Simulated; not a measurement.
## SrHg: a fit and a missing row

SrHg, Pm-3m, a = 4.016 Å. The structure is a COD entry; whether it is the stable form wasn't checked. The program: PBE, PAW, 420 eV, Γ-centred 10×10×10 mesh on 2 atoms, Gaussian smearing 0.10 eV; no spin polarisation. Symmetry fixes shape and atoms, so the cell is only scaled; pressure is positive in compression.

```
V (Å³/atom) P (GPa)
     28.497     4.81
     29.469     3.29
     30.440     2.02
     31.412     0.94
     32.383     0.02
     33.355    -0.76
     34.326        ?
     35.622    -2.13
```

Task: Take V0 = 32.383 Å³/atom, count pressures from its P0 = 0.02 GPa, fit the third-order Birch–Murnaghan form to the other rows, and predict the missing pressure.

Result: With the Eulerian strain f = ½[(V0/V)^(2/3) − 1] and y = (P − P0)/[3f(1 + 2f)^(5/2)], the form is the line y = B0 + 1.5 B0 (B0′ − 4) f. Rows (f, y): 0.04448, 29.01; 0.03244, 28.71; 0.02106, 28.55; 0.01025, 28.44; -0.00976, 27.99; -0.03079, 27.28. Means f = 0.01128, y = 28.330; Σ(Δf)² = 0.003859, ΣΔfΔy = 0.08398; the slope is their ratio. y = 28.08 + 21.76 f GPa, so B0 = 28.1 GPa and B0′ = 4 + 2 × (21.76)/(3 × 28.08) = 4.52. At V = 34.326, f = -0.01905, y = 27.665 and P = -1.41 GPa. The run gave -1.41 GPa, the same to the digits shown.

Spin–orbit coupling is left out, which can shift energies with elements as heavy as these.

Wall times with 2 atoms in the input, where recorded: PBE single point (7 runs), 5.3 to 6.1 s each on one thread (processor not recorded); PBE cell relaxation, 8.6 s on 2 threads of Arm Neoverse V1. This isn't a like-for-like benchmark. Some hosts were shared, and the program was a development build.
